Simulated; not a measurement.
# ²⁷Al NMR of the central transition in CaAl2O4

Cell: a Materials Project structure (computed, not necessarily an observed phase), atoms as given.

Space group P6_3 (No. 173); a = 8.8360, c = 8.2026 Å, γ = 120.00°.

```
site  Wyckoff  site symmetry       x       y       z
 Ca1       2a            3..  0.0000  0.0000  0.7263
 Ca3       2b            3..  0.6667  0.3333  0.2369
 Ca4       2b            3..  0.6667  0.3333  0.8042
 Al7       6c              1  0.3431  0.3150  0.5442
 Al8       6c              1  0.9791  0.6609  0.9368
 O19       6c              1  0.5828  0.7922  0.9100
 O20       6c              1  0.4476  0.5457  0.5192
 O21       6c              1  0.2641  0.8790  0.2413
 O23       6c              1  0.8866  0.1123  0.0354
```

One atom of each set is listed.

Computed with an electronic-structure code: DFT, PBE, plane waves and PAW, scalar-relativistic, 420 eV cutoff, Γ-centred 3×3×3 k-points, Fermi–Dirac smearing 0.02 eV.

²⁷Al has I = 5/2 and Q = 146.6 mb (Pyykkö 2018); at 23.5 T its Larmor frequency is ν₀ = 260.9 MHz. Only the quadrupole interaction is simulated: positions count from each site's isotropic chemical shift, and J coupling is left out, as are shift anisotropy and dipolar coupling, which fast spinning averages.

Simulated pattern of one Al site (fast magic-angle spinning, Gaussian broadening 0.03 kHz):

```json
{"offset (kHz)": "-0.6391", "height": "0"}
{"offset (kHz)": "-0.6115", "height": "5"}
{"offset (kHz)": "-0.5839", "height": "9"}
{"offset (kHz)": "-0.5563", "height": "9"}
{"offset (kHz)": "-0.5287", "height": "10"}
{"offset (kHz)": "-0.5010", "height": "10"}
{"offset (kHz)": "-0.4734", "height": "12"}
{"offset (kHz)": "-0.4458", "height": "29"}
{"offset (kHz)": "-0.4182", "height": "43"}
{"offset (kHz)": "-0.3906", "height": "51"}
{"offset (kHz)": "-0.3630", "height": "76"}
{"offset (kHz)": "-0.3353", "height": "99"}
{"offset (kHz)": "-0.3077", "height": "79"}
{"offset (kHz)": "-0.2801", "height": "71"}
{"offset (kHz)": "-0.2525", "height": "69"}
{"offset (kHz)": "-0.2249", "height": "71"}
{"offset (kHz)": "-0.1973", "height": "79"}
{"offset (kHz)": "-0.1696", "height": "100"}
{"offset (kHz)": "-0.1420", "height": "96"}
{"offset (kHz)": "-0.1144", "height": "73"}
{"offset (kHz)": "-0.0868", "height": "62"}
{"offset (kHz)": "-0.0592", "height": "53"}
{"offset (kHz)": "-0.0316", "height": "21"}
{"offset (kHz)": "-0.0039", "height": "1"}
```

Task: Which |C_Q| and η does the pattern imply?

Result: The pattern spans 0.578 kHz before broadening and its centre of gravity is at -0.250 kHz, which fixes P_Q; the places of the horns and steps fix η. That gives P_Q = 3.30 MHz, |C_Q| = 3.23 MHz and η = 0.35, the values that the calculation gives site Al8 (4 O at 1.77–1.79 Å). The other sites have |C_Q| = 1.91 MHz. The sign of C_Q can't be read from the pattern.

Hardware: 1 thread of Intel Xeon Platinum 8259CL CPU @ 2.50GHz (Skylake/Cascade Lake) (x86_64; 44 cores open to the job, memory cap 2.5 GiB, no GPU), a shared host with a load of 0.6 a core. Wall time 91 s, CPU time 91 s, peak memory 1.1 GiB.
